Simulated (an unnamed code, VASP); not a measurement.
# GeSe in VASP and in the unnamed code

File INCAR:

```
ALGO = Fast
EDIFF = 1E-6
ENCUT = 520
GGA = PE
ISIF = 2
ISMEAR = 0
LASPH = True
LCHARG = False
LREAL = False
LWAVE = False
NELM = 60
PREC = Accurate
SIGMA = 0.012
```

KPOINTS

```
k-points
0
Gamma
  3 7 6
```

File POSCAR:

```
GeSe
1.0
   10.7900000000      0.0000000000      0.0000000000
    0.0000000000      3.8200000000      0.0000000000
    0.0000000000      0.0000000000      4.3800000000
Se Ge
4 4
Direct
    0.1480000000      0.2500000000      0.5030000000
    0.6480000000      0.2500000000      0.9970000000
    0.3520000000      0.7500000000      0.0030000000
    0.8520000000      0.7500000000      0.4970000000
    0.8790000000      0.2500000000      0.1060000000
    0.3790000000      0.2500000000      0.3940000000
    0.6210000000      0.7500000000      0.6060000000
    0.1210000000      0.7500000000      0.8940000000
```

The input input.yaml:

```yaml
crystal:
  lattice:
    - [10.79, 0.0, 0.0]
    - [0.0, 3.82, 0.0]
    - [0.0, 0.0, 4.38]
  atoms:
    - { symbol: Se, position: [0.148, 0.25, 0.503] }
    - { symbol: Se, position: [0.648, 0.25, 0.997] }
    - { symbol: Se, position: [0.352, 0.75, 0.003] }
    - { symbol: Se, position: [0.852, 0.75, 0.497] }
    - { symbol: Ge, position: [0.879, 0.25, 0.106] }
    - { symbol: Ge, position: [0.379, 0.25, 0.394] }
    - { symbol: Ge, position: [0.621, 0.75, 0.606] }
    - { symbol: Ge, position: [0.121, 0.75, 0.894] }
hamiltonian:
  xc: pbe
  pseudopotentials: { kind: paw }
kpoints:
  mp_grid: { grid: [3, 7, 6] }
scf:
  occupations: { method: gaussian, width: 0.012 }
output:
  forces: true
  stress: true
  eigenvalues: true
```

Alike in both runs: task single point; functional PBE; k mesh 3 × 7 × 6; occupations gaussian, width 0.012 eV; no spin polarisation.

|  | VASP | unnamed code |
| --- | --- | --- |
| version | VASP 6.6.1 | unnamed code |
| potentials or method | VASP PAW PBE potentials, release 64 (Se, Ge_d) | unnamed-code PAW |
| plane-wave cutoff (eV) | 520 | 420 |
| valence electrons in the cell | 80 | 120 |

The unnamed code gave:

```
gap on the k mesh at the Fermi level (eV)       : 0.64
least direct gap on the mesh (eV)               : 0.74
pressure (GPa)                                  : 3.2
largest component of the traceless stress (GPa) : 0.63
rms of the force components (eV/Å)              : 0.131
```

Which values does VASP return?

gap on the k mesh at the Fermi level (eV): 0.63; least direct gap on the mesh (eV): 0.73; pressure (GPa): 3.3; largest component of the traceless stress (GPa): 0.64; rms of the force components (eV/Å): 0.139.

Atom by atom the forces differ by 0.011 eV/Å (rms over components). The functional is the same, so the differences come from potentials, cutoffs and numerics. The two sets of potentials don't hold the same shells in valence.

Caveats: an odd mesh through Γ misses points on the zone boundary, where band edges often lie (VASP); odd divisions of the mesh miss points on the zone boundary, where band edges often lie, so the gap on the mesh can be too wide (unnamed code).

Time and hardware:

|  | VASP | unnamed code |
| --- | --- | --- |
| wall time | not given | 4.4 s |
| run on | 1 core | 4 threads |
| processor | Intel Xeon 6975P-C (Granite Rapids) | Intel Xeon 6975P-C (Granite Rapids) |
| launch command | `mpirun -np 1 vasp_std > vasp.out` | `dft run input.yaml --threads 4 --pin off --max-ram 11264MiB --backend cpu --events-out ev --progress --plain --runs-dir out` |

Each time is that of a single run on a host shared with other jobs, which can slow it. A time includes anything else that the run computed. The unnamed code was a development build. These times show the scale of the cost.
